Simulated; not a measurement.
## Structures of Na2Se: which is lowest?

Plane-wave DFT with scalar-relativistic PAW potentials, cutoff 420 eV, Γ-centred meshes chosen by cell and gap, Gaussian smearing with energies taken to zero width. Every cell was relaxed (cell and atoms) in a run of its own, within the symmetry of its start. Functional: PBE.

Relaxed structures (starts from databases or built by putting these elements on another compound's sites):
A. R3m, 3 atoms in the computed cell, a = 4.729 Å, c = 11.610 Å; sites (symmetry × multiplicity) Na 3m × 3 + 3m × 3, Se 3m × 3; start: built
B. Fm-3m, 3 atoms in the computed cell, a = 6.847 Å; sites (symmetry × multiplicity) Na -43m × 8, Se m-3m × 4; start: database

**Question.** Rank them by energy. Could pressure change the order?

**Answer.**
| structure | group | E − E(lowest) (meV/atom) | V (Å³/atom) | gap on mesh (eV) |
| --- | --- | --- | --- | --- |
| B | Fm-3m | 0.0 | 26.75 | 2.02 |
| A | R3m | 224 | 24.99 | 1.67 |

B is lowest, 224 meV/atom under A. A is denser by 1.76 Å³/atom, so pressure favours it: ΔE/ΔV, with ΔE in eV and 1 eV/Å³ = 160.2 GPa, gives about 20 GPa for equal enthalpy if both cells were rigid; at such pressures compression changes ΔV much, so this is a scale only. Other structures may lie lower than all of these, and vibrations aren't counted.

Cost: of two timed runs behind this (PBE cell relaxation; inputs of 3 atoms), the shorter needed 9 s of wall time and the longer 31 s, on one thread of Arm Neoverse V2 or Intel Xeon Platinum 8375C (Ice Lake). Launch command: `dft run input.yaml --threads 1 --pin off --max-ram 2560MiB --backend cpu --events-out ev --progress --plain --runs-dir out`. The hosts were shared, and the program was a development build.
